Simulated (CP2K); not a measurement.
Set up this calculation in CP2K 2026.2, as the native input.

```
Task                                : single point
Functional                          : PBE
Potentials or basis                 : POTENTIAL_UZH Al GTH-PBE-q3, O GTH-PBE-q6; TZVP-MOLOPT-PBE-GTH basis
Density cutoff                      : 8163 eV
k mesh                              : 9 × 6 × 3
Occupations                         : fermi-dirac, width 0.05 eV
Spin                                : no spin polarisation
SCF solver                          : diagonalisation with k points
Quickstep method                    : GPW
EPS_DEFAULT                         : 1.0E-10
EPS_SCF                             : 1.0E-6
MAX_SCF                             : 100
SCF_GUESS                           : ATOMIC
k points reduced by the point group : yes
Mesh centred on Gamma               : yes
CHOLESKY                            : OFF
EPS_EIGVAL                          : 1.0E-7
MIXING METHOD                       : BROYDEN_MIXING
MIXING ALPHA                        : 0.4
NBUFFER                             : 8
NGRIDS                              : 4
Basis sets                          : Al TZVP-MOLOPT-PBE-GTH-q3, O TZVP-MOLOPT-PBE-GTH-q6
Potentials                          : Al GTH-PBE-q3 of POTENTIAL_UZH, O GTH-PBE-q6 of POTENTIAL_UZH
ADDED_MOS                           : [26]
REL_CUTOFF (Ry)                     : 60 Ry
MIXING BETA (1/bohr)                : 1.5 1/bohr
CUTOFF of the grids                 : 600 Ry
```

The system is Al2O3.

```
Al O
1.0
     2.88432    0.00000    0.00000
     0.00000    4.99580    0.00000
    -1.44216   -2.49790    9.33675
Al O
4 6
Cartesian
  1.5798 2.4907 7.8205
  0.1376 -0.0072 7.8205
  1.5798 2.4907 1.2847
  0.1376 -0.0072 1.2847
  1.3504 -0.8279 7.3382
  -0.0918 1.6700 7.3382
  1.3504 0.8374 0.0772
  2.7926 3.3353 0.0772
  1.3504 4.1679 2.1529
  -0.0918 1.6700 2.1529
```

The cell comes from a database or a generator and needn't be the stable form of this composition.

The cell isn't the ideal one: all O atoms moved 0.3 Å in one direction.

One way to write it, as run:

al2o3_scf.inp

```
&GLOBAL
  PROJECT al2o3_scf
  RUN_TYPE ENERGY_FORCE
  PRINT_LEVEL LOW
&END GLOBAL
&FORCE_EVAL
  METHOD QS
  STRESS_TENSOR ANALYTICAL
  &DFT
    BASIS_SET_FILE_NAME BASIS_MOLOPT_UZH
    POTENTIAL_FILE_NAME POTENTIAL_UZH
    &MGRID
      CUTOFF 600
      REL_CUTOFF 60
      NGRIDS 4
    &END MGRID
    &QS
      METHOD GPW
      EPS_DEFAULT 1.0E-10
    &END QS
    &KPOINTS
      SCHEME MONKHORST-PACK 9 6 3
      GAMMA_CENTERED T
      SYMMETRY T
      SYMMETRY_BACKEND SPGLIB
    &END KPOINTS
    &SCF
      SCF_GUESS ATOMIC
      EPS_SCF 1.0E-6
      MAX_SCF 100
      ADDED_MOS 26
      CHOLESKY OFF
      EPS_EIGVAL 1.0E-7
      &DIAGONALIZATION ON
        ALGORITHM STANDARD
      &END DIAGONALIZATION
      &MIXING ON
        METHOD BROYDEN_MIXING
        ALPHA 0.4
        BETA 1.5
        NBUFFER 8
      &END MIXING
      &SMEAR ON
        METHOD FERMI_DIRAC
        ELECTRONIC_TEMPERATURE 580.23
      &END SMEAR
    &END SCF
    &XC
      &XC_FUNCTIONAL PBE
      &END XC_FUNCTIONAL
    &END XC
    &PRINT
      &KPOINTS ON
      &END KPOINTS
      &MULLIKEN ON
      &END MULLIKEN
      &MO ON
        ENERGIES T
        OCCUPATION_NUMBERS T
        &EACH
          QS_SCF 0
        &END EACH
        ADD_LAST NUMERIC
      &END MO
      &LOWDIN ON
      &END LOWDIN
      &HIRSHFELD ON
        SHAPE_FUNCTION DENSITY
      &END HIRSHFELD
    &END PRINT
  &END DFT
  &SUBSYS
    &CELL
      A 2.8843249500 0.0000000000 0.0000000000
      B 0.0000000000 4.9957973600 0.0000000000
      C -1.4421624700 -2.4978986800 9.3367544600
      PERIODIC XYZ
    &END CELL
    &COORD
      Al  1.5798021341 2.4907294360 7.8205375221
      Al  0.1376396591 -0.0071692440 7.8205375221
      Al  1.5798021306 2.4907294360 1.2846661743
      Al  0.1376396556 -0.0071692440 1.2846661743
      O   1.3504027282 -0.8278533807 7.3382195535
      O   -0.0917597468 1.6700452993 7.3382195535
      O   1.3504026955 0.8374123893 0.0771835879
      O   2.7925651705 3.3353110693 0.0771835879
      O   1.3504027254 4.1679439793 2.1529020822
      O   -0.0917597496 1.6700452993 2.1529020822
    &END COORD
    &KIND Al
      BASIS_SET TZVP-MOLOPT-PBE-GTH-q3
      POTENTIAL GTH-PBE-q3
    &END KIND
    &KIND O
      BASIS_SET TZVP-MOLOPT-PBE-GTH-q6
      POTENTIAL GTH-PBE-q6
    &END KIND
    &PRINT
      &ATOMIC_COORDINATES ON
      &END ATOMIC_COORDINATES
      &CELL ON
      &END CELL
    &END PRINT
  &END SUBSYS
  &PRINT
    &FORCES ON
    &END FORCES
    &STRESS_TENSOR ON
    &END STRESS_TENSOR
  &END PRINT
&END FORCE_EVAL
```

Potentials or basis: POTENTIAL_UZH Al GTH-PBE-q3, O GTH-PBE-q6; TZVP-MOLOPT-PBE-GTH basis.

Command:

```console
$ OMP_NUM_THREADS=1 cp2k.psmp -i al2o3_scf.inp -o al2o3_scf.out
```

Results of the run:

| Quantity | Value |
| --- | --- |
| Pressure | 7.6 GPa |
| Band gap on the k mesh | 2.32 eV |
| Mulliken charges | Al +1.42, +1.44; O -0.85, -1.19, -0.82 e |
| Hirshfeld charges | Al +0.53, +0.39; O -0.33, -0.25, -0.35 e |

Caveat: Mulliken charges move with the basis; an odd mesh through Γ misses points on the zone boundary, where band edges often lie; the basis of atomic orbitals isn't converged, which shifts pressures, moduli and gaps.

Wall time 2.7 min on 1 thread of Arm Neoverse V1, on a shared host, peak memory 0.8 GiB.
